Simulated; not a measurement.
Structure from Materials Project entry mp-569775 (possibly hypothetical), not relaxed further.

An input for ZrAl3 and the output that it gave: DFT, PBEsol, all-electron LAPW, scalar-relativistic.

```yaml
crystal:
  lattice:
    - [4.08195981, 0.0, 0.0]
    - [0.0, 4.08195981, 0.0]
    - [0.0, 0.0, 4.08195981]
  atoms:
    - { symbol: Zr, position: [0.0, 0.0, 0.0] }
    - { symbol: Al, position: [0.0, 0.5, 0.5] }
    - { symbol: Al, position: [0.5, 0.0, 0.5] }
    - { symbol: Al, position: [0.5, 0.5, 0.0] }
kpoints:
  mp_grid: { grid: [10, 10, 10] }
  band_path:
    path:
      - [0.0, 0.0, 0.0]
      - [0.0, 0.5, 0.0]
      - [0.5, 0.5, 0.0]
      - [0.0, 0.0, 0.0]
      - [0.5, 0.5, 0.5]
      - [0.0, 0.5, 0.0]
      - [0.5, 0.5, 0.5]
      - [0.5, 0.5, 0.0]
    npoints: 8
scf:
  occupations: { method: fermi_dirac, width: 0.08 }
hamiltonian:
  xc: pbesol
  pseudopotentials: { kind: all_electron, lapw: { basis_error: 0.001 } }
output:
  forces: true
  stress: true
  eigenvalues: true
  populations: true
  dos: { projected: true, de: 0.2, e_range: [-14, 8] }
```

Output:

```
Zr: projections on atomic orbitals take those of the free atom 1s2 2s2 2p6 3s2 3p6 3d10 4s2 4p6 4d2 5s2, of charge +0.00 (hamiltonian.pseudopotentials.projection_atoms)
Al: projections on atomic orbitals take those of the free atom 1s2 2s2 2p6 3s2 3p1, of charge +0.00 (hamiltonian.pseudopotentials.projection_atoms)
LAPW: plane waves up to 6.841 Å⁻¹, error target 1.0e-3 eV per atom; small_component_spin mean_spin; Al in spheres of 1.297 Å, 11 of its electrons in bands, Dirac shells []; Zr in spheres of 1.589 Å, 22 of its electrons in bands, Dirac shells []
Engine: dft
Pseudopotentials: kind: all_electron
Pseudopotential: Zr, LAPW, valence charge 22, Koelling and Harmon's equation, gaussian nucleus
Pseudopotential: Al, LAPW, valence charge 11, Koelling and Harmon's equation, gaussian nucleus
Functional definition: PBEsol
  exchange = pbesol_x
  correlation = pbesol_c
Crystal: 4 atoms, lattice volume = 68.015 Å³
Basis set: ecut = 178.3079903470942 eV, 365 PW (Γ), exchange–correlation at level 2
Bands: 33, of which v1, the nominal top of the filled ones, is band 28 counted from 1 (27 counted from 0)
Symmetry: 48 space group operations
Space group: Pm-3m (ITA 221), of the structure as read, at distance tolerance 4.1e-5 Å
k-points: 56 of 1000
Non-local potential: Zr, projectors of the file, none
Non-local potential: Al, projectors of the file, none
Initial density: superposition of atomic densities (chi_scale 0.1, normalization cell, long waves kept (reshape's long-wave potential 0.00 eV rms))
Initial wavefunctions: plane waves of lowest kinetic energy (no species holds an atomic orbital)
Functional: x = pbesol(κ = 0.804, μ = 0.12345679012345678), c = pbesol(β = 0.046)
iter 1 solved again at ethr=7.85e-4 eV; its pass at ethr=1.00e-1 eV (dr2=4.32e-1 eV) is discarded
SCF iter   1: F=—  HF=-117657.818222 eV  |F-HF|=—  |Δ(HF+E_count)|=         —  Δρ=1.91e-2  dr2=4.32e-1  ethr=7.85e-4  ⟨swp⟩=2.3  Hψ=12600  notcnv=0
preconditioner: auto → Kerker (q_TF=auto, 2.633 Å⁻¹)  [metal: Δε(μ)=0.075 eV  Ē_g=6.273 eV  σ=0.080 eV  W_gap=0.23  n_scr=18 (ndim 8)  ℏωp=16.2 eV  f_vac=0.000  D(μ)=1.65/eV (n_scr^D=6)]
SCF iter   2: F=—  HF=-117657.667937 eV  |F-HF|=—  |Δ(HF+E_count)|=   1.50e-1  Δρ=1.25e-2  dr2=2.06e-1  ethr=7.85e-4  ⟨swp⟩=2.0  Hψ=5415  notcnv=0
iter 3 solved again at ethr=2.34e-5 eV; its pass at ethr=3.75e-4 eV (dr2=1.29e-2 eV) is discarded
SCF iter   3: F=—  HF=-117657.597148 eV  |F-HF|=—  |Δ(HF+E_count)|=   7.08e-2  Δρ=3.40e-3  dr2=1.28e-2  ethr=2.34e-5  ⟨swp⟩=2.0  Hψ=9393  notcnv=0
SCF iter   4: F=—  HF=-117657.596774 eV  |F-HF|=—  |Δ(HF+E_count)|=         —  Δρ=2.46e-3  dr2=1.33e-2  ethr=2.33e-5  ⟨swp⟩=2.1  Hψ=5296  notcnv=0
the basis was enlarged: its passes take 3.0 MiB over the memory plan, 1 of 1 planned eigensolver slots
SCF iter   5: F=—  HF=-117657.591806 eV  |F-HF|=—  |Δ(HF+E_count)|=   4.97e-3  Δρ=4.59e-4  dr2=1.57e-4  ethr=2.33e-5  ⟨swp⟩=2.9  Hψ=5349  notcnv=0
SCF iter   6: F=—  HF=-117657.591735 eV  |F-HF|=—  |Δ(HF+E_count)|=   7.17e-5  Δρ=1.93e-4  dr2=2.94e-5  ethr=2.86e-7  ⟨swp⟩=3.0  Hψ=5598  notcnv=0
SCF iter   7: F=—  HF=-117657.591730 eV  |F-HF|=—  |Δ(HF+E_count)|=   4.46e-6  Δρ=4.61e-5  dr2=1.19e-6  ethr=5.34e-8  ⟨swp⟩=2.6  Hψ=5332  notcnv=0
SCF iter   8: F=—  HF=-117657.591730 eV  |F-HF|=—  |Δ(HF+E_count)|=   7.09e-8  Δρ=9.34e-6  dr2=7.18e-8  ethr=2.17e-9  ⟨swp⟩=2.0  Hψ=5292  notcnv=0
SCF iter   9: F=-117657.591730 eV  HF=-117657.591730 eV  |F-HF|=1.78e-9  |Δ(HF+E_count)|=   6.43e-8  Δρ=3.08e-6  dr2=6.40e-9  ethr=1.31e-10  ⟨swp⟩=2.0  Hψ=5290  notcnv=0
SCF 1 converged in 9 iterations: F = -117657.591730 eV  dr2 = 6.40e-9
NSCF: frozen V_eff on 57 k-points
SCF converged after 9 iterations
Free energy (F): -117657.591730 eV
Harris-Foulkes:  -117657.591730 eV  (|F-HF|=1.78e-9)
Internal energy: -117657.554373 eV  (E = F + TS)
E sigma→0 (E₀):  -117657.573052 eV
Entropy (-TS):   -0.037357 eV (-9.339 meV/atom)
Fermi energy:    12.812874 eV
--- Per-component energies (eV) ---
  E_band       = -3077.184990
  E_kinetic    = 120903.908901
  E_xc         = -4538.873726
  E_electrostatic = -234022.589549  (all electrons and nuclei)
  E_smearing   = -0.037357  (= −TS)
  E_closure    = 0.000000  (closes the sum)
  E_atoms      = -117635.550621  (free atoms, spherical and without spin; not in F)
  Σ components = -117657.591730   (vs F -117657.591730, Δ=0.00e0)
  Basis errors (estimates in eV, not in F): energy 2.8e-4 per atom: plane waves 2.4e-4 (1.3e-4 summed), levels above the bands 6.0e-24, relativity 7.4e-9, radial functions 3.7e-5, core shells 6.2e-7; eigenvalues (radial functions only) 1.7e-6; not estimated: angular momenta, meshes, grids; target (lapw.basis_error) 1.0e-3; muffin-tin radii Al 1.297 Å, Zr 1.589 Å
--- Forces (eV/Å), atoms counted from 1 ---
  atom   1  Zr    -0.00000000     0.00000000    -0.00000000
  atom   2  Al     0.00000000    -0.00000000    -0.00000000
  atom   3  Al    -0.00000000    -0.00000000    -0.00000000
  atom   4  Al     0.00000000     0.00000000    -0.00000000
  max |Σ_I F_I| component: 1.53e-30 eV/Å
--- Stress (GPa, compression-positive) ---
       -0.820810       0.000000       0.000000
        0.000000      -0.820810       0.000000
        0.000000       0.000000      -0.820810
  P = ⅓ Tr σ = -0.8208 GPa (-8.208 kbar)
--- Band table (eV; the first three rows and the last of 56) ---
  k-point 0: bands = ["-155.9576", "-155.9576", "-155.9420", "-155.9420", "-155.9420", "-90.1959", "-90.1934", "-90.1934", "-51.8932", "-51.8932", "-51.8932", "-51.8604", "-51.8604", "-51.8604", "-51.8602", "-51.8602", "-51.8602", "-35.9134", "-14.0618", "-14.0618", "-14.0618", "2.4273", "9.1350", "9.1350", "10.8351", "10.8351", "10.8351", "13.1020", "13.1020", "13.1020", "13.8333", "17.4458", "17.4458"]
  k-point 1: bands = ["-155.9576", "-155.9576", "-155.9420", "-155.9420", "-155.9420", "-90.1958", "-90.1935", "-90.1934", "-51.8931", "-51.8931", "-51.8930", "-51.8606", "-51.8605", "-51.8605", "-51.8602", "-51.8602", "-51.8602", "-35.9131", "-14.0685", "-14.0613", "-14.0613", "2.5268", "8.7296", "9.2020", "10.7652", "10.7652", "10.9705", "13.1336", "13.1336", "13.1348", "14.2484", "16.4048", "17.6464"]
  k-point 2: bands = ["-155.9576", "-155.9576", "-155.9420", "-155.9420", "-155.9420", "-90.1957", "-90.1936", "-90.1934", "-51.8929", "-51.8929", "-51.8927", "-51.8610", "-51.8606", "-51.8606", "-51.8603", "-51.8603", "-51.8602", "-35.9124", "-14.0862", "-14.0599", "-14.0599", "2.8210", "7.8148", "9.3947", "10.5903", "10.5903", "11.3941", "13.2243", "13.2398", "13.2398", "15.0647", "15.2419", "17.9709"]
  k-point 55: bands = ["-155.9576", "-155.9576", "-155.9420", "-155.9420", "-155.9420", "-90.1942", "-90.1942", "-90.1942", "-51.9031", "-51.8860", "-51.8860", "-51.8669", "-51.8669", "-51.8669", "-51.8554", "-51.8554", "-51.8554", "-35.9063", "-14.1119", "-14.1119", "-14.1119", "7.2659", "7.2659", "7.2659", "8.0270", "9.8477", "9.8477", "9.8477", "13.5973", "14.8253", "14.8253", "17.1316", "17.1316"]
--- Löwdin populations: 4 sites ---
  site symbol       q [e]
     0     Zr     39.8619
     1     Al     13.0064
     2     Al     13.0064
     3     Al     13.0064
  spilling = 0.001506 (of n_electrons = 79.000000)
```

Spin polarisation is left out, and whether a magnetic state lies lower isn't shown here.

The run behind this (4 atoms in its input) took 29 s on one thread (processor not recorded). The program was a development build.
